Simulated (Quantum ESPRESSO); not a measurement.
The system is NbC (Niobocarbide).

```xyz
2
Lattice="0.0000 2.2346 2.2346 2.2346 0.0000 2.2346 2.2346 2.2346 0.0000" Properties=species:S:1:pos:R:3 pbc="T T T"
Nb    0.0000    0.0000    0.0000
C     2.2346    2.2346    2.2346
```

| Property | Result |
| --- | --- |
| Program | Quantum ESPRESSO 7.5 |
| Task | single point |
| Functional | PBE |
| Potentials or basis | SSSP 1.3 efficiency PBE |
| Cutoff | 748 eV |
| Density cutoff | 5987 eV |
| k mesh | 10 × 10 × 10 |
| Occupations | fermi-dirac, width 0.05 eV |
| Spin | no spin polarisation |

On this cell: pressure 3.3 GPa; largest force zero by symmetry; band gap on the k mesh none (metal or under the smearing width).

The same run follows on a disturbed copy (atoms moved at random, drawn with an rms of 0.05 Å):

```
Nb C
1.0
     0.00000    2.23455    2.23455
     2.23455    0.00000    2.23455
     2.23455    2.23455    0.00000
Nb C
1 1
Cartesian
  0.0181 0.0078 -0.0088
  2.2442 2.2279 2.2918
```

Q: What changes?

A: The energy (extrapolated to zero smearing) moves by +13.1 meV/atom; pressure 4.0 GPa; largest force 0.773 eV/Å; band gap on the k mesh none (metal or under the smearing width).

Forces on the atoms (eV/Å):
```
Nb  -0.092 -0.159  0.751
C    0.092  0.159 -0.751
```

Stress tensor (GPa, compression positive):
```
 3.37 -0.01  0.00
-0.01  3.43  0.00
 0.00  0.00  5.15
```

Run times: of two timed runs behind this (PBE single point; inputs of 2 atoms), the shorter needed 30 s of wall time and the longer 2.3 min, on one thread of AMD EPYC 7R43 (Zen 3). Launch command of the longer: `OMP_NUM_THREADS=1 pw.x -in pw.in > pw.out`. The hosts were shared with other jobs.
